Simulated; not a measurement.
TiSi: equilibrium cell

Method: DFT PBE, scalar-relativistic, plane waves, PAW. Each run relaxes cell and atoms to zero pressure from this start:

```cif
data_structure
_symmetry_space_group_name_H-M 'P 1'
_symmetry_Int_Tables_number 1
_cell_length_a 3.7989
_cell_length_b 2.8003
_cell_length_c 2.8003
_cell_angle_alpha 80.359
_cell_angle_beta 90.000
_cell_angle_gamma 90.000
_cell_volume 29.37
loop_
_atom_site_label
_atom_site_type_symbol
_atom_site_fract_x
_atom_site_fract_y
_atom_site_fract_z
_atom_site_occupancy
Ti1 Ti 0.00000 0.04484 0.04484 1
Si1 Si 0.50000 0.55666 0.55666 1
```

```
plane-wave cutoff : 420 eV
occupation rule   : Gaussian smearing, 0.1 eV
spin treatment    : unpolarised
```

Lengths are those of the cell as run.

```
  k-mesh a (Å) b (Å) volume (Å³/atom) gap on mesh (eV)
   2×2×2  3.999  2.686             14.27             metal
   4×4×4  3.703  2.835             14.69             metal
   4×6×6  3.809  2.784             14.61             metal
   6×6×6  3.793  2.801             14.68             metal
   6×8×8  3.825  2.769             14.57             metal
12×16×16  3.818  2.780             14.61             metal
```

**Question.** What does 1×1×1 give?

**Answer.** It gives:

| k-mesh | a (Å) | b (Å) | volume (Å³/atom) | gap on mesh (eV) |
| --- | --- | --- | --- | --- |
| 1×1×1 | 6.547 | 2.253 | 16.62 | 0.14 |

Cost: 7 runs of about 1.2 core-minutes in all, on AMD EPYC 9R45 (Zen 5) (shared hosts).